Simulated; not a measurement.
The system is AsRu.

```
Ru As
1.0
     5.73150    0.00000    0.00000
     0.00000    3.34278    0.00000
     0.00000    0.00000    6.36869
Ru As
4 4
Direct
  0.00543 0.75000 0.20446
  0.99457 0.25000 0.79554
  0.50543 0.75000 0.29554
  0.49457 0.25000 0.70446
  0.80378 0.75000 0.56990
  0.19622 0.25000 0.43010
  0.30378 0.75000 0.93010
  0.69622 0.25000 0.06990
```

The cell is a database's computed one.

Base run:

```yaml
Program: an electronic-structure code
Functional: PBEsol
Potentials_or_basis: built-in PAW
Cutoff: "420 eV (not typed: the program's choice for these potentials)"
k_mesh: 5 × 8 × 4
Occupations: fermi-dirac, width 0.05 eV
Spin: no spin polarisation
Hubbard_terms: Ru d U = 6 eV
```

Its results: band gap on the k mesh none (metal or under the smearing width); pressure -5.4 GPa; largest force 0.553 eV/Å.

Task: The run is repeated on the same cell with these changes: hubbard terms from Ru d U = 6 eV to none; hubbard projectors from ortho-atomic (the default) to none. What comes out?

Result: Band gap on the k mesh none (metal or under the smearing width); pressure -4.1 GPa; largest force 0.145 eV/Å.

Caveats: the PAW data sets come from PBE, with cores solved anew for the run's functional, which leaves a small shift of forces and pressure; U without spin polarisation on a metal has little footing (some runs); the U is typed as a test and isn't derived for this compound (some runs).

Wall-clock times with 8 atoms in the input: PBEsol+U band structure, 23 s; PBEsol band structure, 25 s. They ran on 4 threads of Arm Neoverse V1. Launch command: `dft run input.yaml --threads 4 --pin off --max-ram 11264MiB --backend cpu --events-out ev --progress --plain --runs-dir out`. This isn't a like-for-like benchmark. The hosts were shared, and the program was a development build.
